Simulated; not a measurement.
# SnS under changes of volume

One of the cells (24.389 Å³/atom); the others are scaled copies at fixed shape and fractional positions:

```
Sn S
1.0
     0.00000    2.90000    2.90000
     2.90000    0.00000    2.90000
     2.90000    2.90000    0.00000
Sn S
1 1
Direct
  0.50000 0.50000 0.50000
  0.00000 0.00000 0.00000
```

Measurements of this composition are mostly on another form, of space group No. 62.

| Property | Result |
| --- | --- |
| Program | unnamed code |
| Functional | LDA |
| Potentials or basis | all-electron LAPW, scalar-relativistic |
| Cutoff | 182 eV (chosen from the basis error) |
| Basis error allowed | 0.001 eV/atom |
| k mesh | 8 × 8 × 8 |
| Occupations | fermi-dirac, width 0.05 eV |
| Spin | no spin polarisation |

| volume (Å³/atom) | energy over the lowest point (meV/atom) | pressure (GPa) | gap on the mesh (eV) |
| --- | --- | --- | --- |
| 22.926 | 0.00 | 0.3 | 0.73 |
| 23.413 | 1.22 | -1.1 | 0.70 |
| 23.901 | ? | ? | ? |
| 24.389 | 14.94 | -3.4 | 0.66 |
| 24.877 | 26.67 | -4.3 | 0.59 |
| 25.365 | 41.23 | -5.2 | 0.50 |
| 25.852 | 58.32 | -6.0 | 0.42 |

**Question.** What does the run at 23.901 Å³/atom give?

**Answer.** Energy over the lowest point 6.34 meV/atom; pressure -2.3 GPa; gap on the mesh 0.68 eV.

Worked out: A Birch-Murnaghan fit of order 3 (a polynomial in V^(-2/3)) to the other rows has its minimum at 23.02 Å³/atom with B0 = V·E''(V) = 65 GPa and B' = 4.0. It gives 6.33 meV/atom at 23.901 Å³/atom, against the run's 6.34, and -dE/dV = -2.3 GPa, against -2.3. A parabola through the other rows of the gap, of slope -1.69 eV per unit of ln V there, gives 0.69 eV, against the run's 0.68.

Energies are extrapolated to zero smearing.

Caveats: spin-orbit coupling is left out, which moves the levels of the heavy elements.

A mesh can miss the band edges.

Run times: 7 timed runs behind this (LDA single point; inputs of 2 atoms) needed 4.8 to 4.9 s of wall time each (median 4.8 s), on one thread of Arm Neoverse V1. Launch command: `dft run input.yaml --threads 1 --pin off --max-ram 3072MiB --backend cpu --events-out ev --progress --plain --runs-dir out`. The hosts were shared, and the program was a development build.
